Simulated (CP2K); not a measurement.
The system is SiO2.

```xyz
9
Lattice="4.9166 0.0000 0.0000 -2.4583 4.2579 0.0000 0.0000 0.0000 5.4316" Properties=species:S:1:pos:R:3 pbc="T T T"
Si    2.3049    0.0000    3.6211
Si    1.3058    2.2618    0.0000
Si   -1.1524    1.9961    1.8105
O     3.2409    0.6154    2.4561
O     2.7632    2.4989    0.6455
O     1.3708    1.1435    4.2666
O     0.3049    1.7589    1.1650
O     0.7826    3.6424    4.7861
O    -1.0875    3.1144    2.9756
```

The cell comes from a database or a generator and needn't be the stable form of this composition.

Base run:

| Item | Value |
| --- | --- |
| Program | CP2K 2026.2 |
| Functional | BLYP |
| Potentials or basis | POTENTIAL_UZH Si GTH-PBE-q4, O GTH-PBE-q6; DZVP-MOLOPT-PBE-GTH basis |
| Density cutoff | 11565 eV |
| k mesh | 5 × 5 × 4 |
| Occupations | fermi-dirac, width 0.05 eV |
| Spin | no spin polarisation |

Its results: band gap on the k mesh 6.63 eV, indirect (least direct gap 6.93 eV); pressure 6.6 GPa; largest force 0.256 eV/Å.

Q: After a change of settings the same cell gave: band gap on the k mesh 6.31 eV, indirect (least direct gap 6.63 eV); pressure 4.0 GPa; largest force 0.427 eV/Å. Which change was it?
A. functional from BLYP to optB88-vdW
B. functional from BLYP to SCAN
C. functional from BLYP to vdW-DF-cx
D. functional from BLYP to LDA

A: D.

LDA binds more tightly than BLYP, so the same cell stands under less pressure.

Caveats: the potentials were made for another functional, which shifts forces and pressure; an odd mesh through Γ misses points on the zone boundary, where band edges often lie; the basis of atomic orbitals isn't converged, which shifts pressures, moduli and gaps.

Runs at the PBE level aren't shown here.

Run times: 6 timed runs behind this (inputs of 9 atoms) needed 1.7 to 4.8 min of wall time each (median 2 min), on one thread of Intel Xeon 6975P-C (Granite Rapids). Among them: LDA single point, 1.7 min; vdW-DF-cx single point, 2 min; optB88-vdW single point, 2.1 min; BLYP single point, 2.2 min; SCAN single point, 4.8 min. Launch command: `OMP_NUM_THREADS=1 cp2k.psmp -i sio2_scf.inp -o sio2_scf.out`. The times give a sense of scale, and aren't a controlled comparison. The hosts were shared with other jobs.
